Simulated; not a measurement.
# Does relaxation matter for the field gradients of ZrO2 with Ti replacing Zr?

Start: a supercell of ZrO2 (baddeleyite type, P2_1/c) built from an entry of the Crystallography Open Database (COD; perhaps a calculated or model structure), with all atoms left at the host's positions.

```
Ti Zr O
1.0
    -0.84776    5.20230    5.25516
     4.30094    0.00000    5.25516
     5.14870    5.20230    0.00000
Ti Zr O
1 7 16
Cartesian
  0.3971 5.4088 6.3535
  5.5458 5.4088 6.3535
  3.4799 2.8077 1.5293
  7.7809 8.0100 6.7844
  3.0560 4.9958 4.1568
  8.2047 4.9958 4.1568
  0.8210 2.3946 3.7259
  5.1219 7.5969 8.9811
  1.9055 3.9324 2.5183
  6.2065 9.1347 7.7734
  1.9715 6.5336 5.3645
  7.1202 6.5336 5.3645
  2.3954 1.2699 2.7369
  6.6964 6.4722 7.9920
  1.4816 3.8710 5.1459
  6.6303 3.8710 5.1459
  0.0637 1.7246 1.8199
  4.3647 6.9269 7.0750
  4.6611 4.3257 0.8077
  3.8133 4.3257 6.0629
  4.2372 3.4777 3.4353
  8.5381 8.6800 8.6905
  4.7886 6.0789 4.4474
  3.9408 6.0789 9.7026
```

Atom numbers follow the list; atoms alike are taken as one site, whose name carries the number of the first.

All values are calculated (DFT, PBE, plane waves and PAW, scalar-relativistic, 420 eV cutoff, Γ-centred 3×3×3 k-points, Fermi–Dirac smearing 0.01 eV), not measured.

The largest force at the start is 1.9 eV/Å. Relaxing the ions at fixed cell moves them by 0.144 Å at most (atom 1, Ti) and 0.066 Å rms.

```tsv
site	atom	moved (Å)	first shell before	first shell after	V_zz before (10²¹ V/m²)	η before
Ti	1	0.144	7 O at 2.05–2.27 Å	7 O at 1.85–2.37 Å	1.90	0.31
Zr2	2	0.020	7 O at 2.05–2.27 Å	7 O at 2.04–2.30 Å	5.15	0.19
Zr3	3	0.007	7 O at 2.05–2.27 Å	7 O at 2.06–2.25 Å	5.44	0.15
Zr4	4	0.078	7 O at 2.05–2.27 Å	7 O at 2.04–2.26 Å	5.01	0.34
Zr7	7	0.034	7 O at 2.05–2.27 Å	7 O at 2.04–2.28 Å	4.88	0.28
Zr8	8	0.026	7 O at 2.05–2.27 Å	7 O at 2.06–2.34 Å	5.10	0.22
O10	10	0.112	1 Ti at 2.15 Å, 3 Zr at 2.17–2.27 Å	1 Ti at 2.14 Å, 3 Zr at 2.15–2.34 Å	2.27	0.78
O13	13	0.052	3 Zr at 2.15–2.24 Å, 1 Ti at 2.27 Å	3 Zr at 2.13–2.22 Å, 1 Ti at 2.37 Å	1.58	0.65
O15	15	0.040	3 Zr at 2.15–2.27 Å, 1 Ti at 2.24 Å	3 Zr at 2.13–2.20 Å, 1 Ti at 2.37 Å	2.74	0.27
O17	17	0.105	1 Ti at 2.05 Å, 2 Zr at 2.06–2.16 Å	1 Ti at 1.85 Å, 2 Zr at 2.20–2.21 Å	3.47	0.23
O19	19	0.104	2 Zr at 2.05–2.16 Å, 1 Ti at 2.06 Å	1 Ti at 1.91 Å, 2 Zr at 2.12–2.22 Å	3.05	0.17
O21	21	0.013	3 Zr at 2.05–2.16 Å	3 Zr at 2.06–2.17 Å	1.02	0.50
O22	22	0.050	3 Zr at 2.05–2.16 Å	3 Zr at 2.05–2.14 Å	1.15	0.46
```

(1) What are V_zz and η after the relaxation?

Answers

(1) 

```
site  atom  V_zz after  η after  change of V_zz
  Ti     1        3.27     0.16           +1.37
 Zr2     2        5.64     0.20           +0.49
 Zr3     3        6.34     0.27           +0.90
 Zr4     4        4.81     0.79           -0.20
 Zr7     7        5.14     0.14           +0.26
 Zr8     8        6.75     0.16           +1.65
 O10    10       -1.83     0.93               –
 O13    13        1.18     0.94               –
 O15    15        1.35     0.68           -1.39
 O17    17        2.30     0.49           -1.17
 O19    19        2.36     0.55           -0.69
 O21    21        1.19     0.56           +0.17
 O22    22       -1.16     1.00               –
```

The largest change of V_zz along a kept axis is on Zr8, from 5.10 to 6.75. The whole tensor moves most on Zr4, by 3.69 along its most changed direction. In per cent, |V_zz| changes by +72 on Ti, -4 to +32 on Zr, -51 to +17 on O (all sites that start above 0.5, bar those whose gradient vanishes or changes sign or whose main axis turns by over 40°). Where |V_zz| stays above 0.1 and the axes keep their order, η moves most on Zr4, from 0.34 to 0.79. On Zr3 V_xx and V_yy change places (or their axes turn by over 50°), so the two values of η hide a larger change. On O10, O13, O22 the largest principal value lies along another axis in the second run, so the two V_zz can't be compared directly. The table leaves out 11 of the 24 sites, with |V_zz| up to 5.91; their tensors move by 1.63 at most along any direction. The statements above cover all sites. The host's own positions weren't relaxed first, so part of the change far from the defect can be the host's relaxation.

The defect repeats with the cell of 24 atoms, so it feels its images: sites between two images don't show the values beside a lone defect, and zeros or small values of η there can come from the images' arrangement. O and Zr carry a gradient in the pure host already, so the values there aren't the defect's effect alone. Without spin–orbit coupling (the program notes it for Zr) the gradients can shift by some per cent, and by up to a factor of two, as the program warns.
Before: The neighbours have not yet relaxed around the defect (largest force 1.9 eV/Å), so a real crystal will differ.

Of two timed runs behind this (inputs of 24 atoms), the shorter took 84 s of wall time and the longer 4.5 min, on one thread of Intel Xeon Platinum 8488C (Sapphire Rapids). Launch command: `dft run input.yaml --threads 1 --pin off --max-ram 3072MiB --backend cpu --events-out ev --progress --plain --runs-dir out`. The machines were shared with other jobs. The program was a development build.
